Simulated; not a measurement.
## BaHg: the effect of functional

BaHg:

```
Hg Ba
1.0
     4.17876    0.00000    0.00000
     0.00000    4.17876    0.00000
     0.00000    0.00000    4.17876
Hg Ba
1 1
Direct
  0.50000 0.50000 0.50000
  0.00000 0.00000 0.00000
```

The cell comes from a database or a generator and needn't be the stable form of this composition.

Alike in all runs:

```yaml
Program: an electronic-structure code
Task: band structure
Potentials_or_basis: built-in PAW
k_mesh: 7 × 7 × 7
Occupations: fermi-dirac, width 0.05 eV
Spin: no spin polarisation
```

Problem. One run gave: pressure -0.2 GPa. Which functional did it use?
A. revPBE
B. r2SCAN
C. LDA
D. RPBE
E. BLYP

Solution. B.

```tsv
functional	cutoff	pressure (GPa)
LDA	420 eV (not typed: the program's choice for these potentials)	-2.9
PBE	420 eV (not typed: the program's choice for these potentials)	0.5
PBEsol	420 eV (not typed: the program's choice for these potentials)	-1.5
RPBE	420 eV (not typed: the program's choice for these potentials)	1.9
revPBE	420 eV (not typed: the program's choice for these potentials)	1.5
BLYP	420 eV (not typed: the program's choice for these potentials)	2.4
r2SCAN	500 eV (not typed: the program's choice for these potentials)	-0.2
```

Caveats: the PAW data sets come from PBE, with cores solved anew for the run's functional, which leaves a small shift of forces and pressure (some runs).

Wall-clock times with 2 atoms in the input: RPBE band structure, 2.8 s; PBEsol band structure, 2.9 s; revPBE band structure, 3.1 s; LDA band structure, 3.4 s; PBE band structure, 3.6 s; BLYP band structure, 3.9 s; r2SCAN band structure, 5.9 s. They ran on 2 threads of Arm Neoverse V1. Each time covers all that its run computed. The hosts were shared, and the program was a development build.
